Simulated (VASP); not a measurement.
# MoSe₂: relaxed cell and band gap, by functional

MoSe₂, P6_3/mmc (no. 194), 6 atoms in the cell.

| Functional | Volume (Å³/atom) | Change from the starting volume (fraction) | Gap, path and mesh (eV) |
|---|---|---|---|
| vdW-DF2 | 23.47 | 0.166 | 0.83 |
| rev-vdW-DF2 | 20.51 | 0.019 | 0.81 |
| vdW-DF-cx | 20.06 | -0.003 | 0.79 |

## Input of the first row

INCAR.step1:
```
SYSTEM = MoSe2
  AGGAC = 0.0
  ALGO = Normal
  EDIFF = 1E-7
  EDIFFG = -0.002
  ENCUT = 600
  GGA = ML
  GGA_COMPAT = .False.
  IBRION = 2
  ISIF = 3
  ISMEAR = 0
  KPAR = 4
  LASPH = .True.
  LCHARG = .False.
  LREAL = .False.
  LUSE_VDW = .True.
  LWAVE = .False.
  NELM = 150
  NSW = 60
  PREC = Accurate
  SIGMA = 0.02
  ZAB_VDW = -1.8867
```

INCAR.step2, as INCAR.step1 but for:
```
- NSW = 60
+ NSW = 40
```

INCAR.step3, as INCAR.step2 but for:
```
- EDIFFG = -0.002
- IBRION = 2
- ISIF = 3
- NSW = 40
+ ISIF = 2
+ NBANDS = 35
```

KPOINTS:
```
k-points
0
Gamma
  6 6 2
```

KPOINTS_OPT:
```
path GMKGALHA,LM,KH
8
line-mode
reciprocal
 0.0000000000  0.0000000000  0.0000000000  G
 0.5000000000  0.0000000000  0.0000000000  M

 0.5000000000  0.0000000000  0.0000000000  M
 0.3333333333  0.3333333333  0.0000000000  K

 0.3333333333  0.3333333333  0.0000000000  K
 0.0000000000  0.0000000000  0.0000000000  G

 0.0000000000  0.0000000000  0.0000000000  G
 0.0000000000  0.0000000000  0.5000000000  A

 0.0000000000  0.0000000000  0.5000000000  A
 0.5000000000  0.0000000000  0.5000000000  L

 0.5000000000  0.0000000000  0.5000000000  L
 0.3333333333  0.3333333333  0.5000000000  H

 0.3333333333  0.3333333333  0.5000000000  H
 0.0000000000  0.0000000000  0.5000000000  A

 0.5000000000  0.0000000000  0.5000000000  L
 0.5000000000  0.0000000000  0.0000000000  M

 0.3333333333  0.3333333333  0.0000000000  K
 0.3333333333  0.3333333333  0.5000000000  H
```

POSCAR.step1:
```
MoSe2
1.0
    3.2880000000      0.0000000000      0.0000000000
   -1.6440000000      2.8474915276      0.0000000000
    0.0000000000      0.0000000000     12.9000000000
Mo Se
2 4
Direct
    0.6666666667      0.3333333333      0.7500000000
    0.3333333333      0.6666666667      0.2500000000
    0.6666666667      0.3333333333      0.3750000000
    0.3333333333      0.6666666667      0.8750000000
    0.6666666667      0.3333333333      0.1250000000
    0.3333333333      0.6666666667      0.6250000000
```

Commands (each step's output is kept before the next begins):
```
cat potpaw_PBE.64/Mo_sv/POTCAR potpaw_PBE.64/Se/POTCAR > POTCAR
cp INCAR.step1 INCAR
cp POSCAR.step1 POSCAR
mpirun -np 4 vasp_std > vasp.out
cp CONTCAR POSCAR
rm WAVECAR CHG
cp INCAR.step2 INCAR
mpirun -np 4 vasp_std > vasp.out
cp CONTCAR POSCAR
rm WAVECAR CHG
cp INCAR.step3 INCAR
mpirun -np 4 vasp_std > vasp.out
```

Changes of the last row against the first:
```
(all steps)
- GGA = ML
- ZAB_VDW = -1.8867
+ GGA = CX
```

VASP 6.6.1 took 3619 s on 4 cores (AMD EPYC 7R43 (Zen 3)), a shared host.
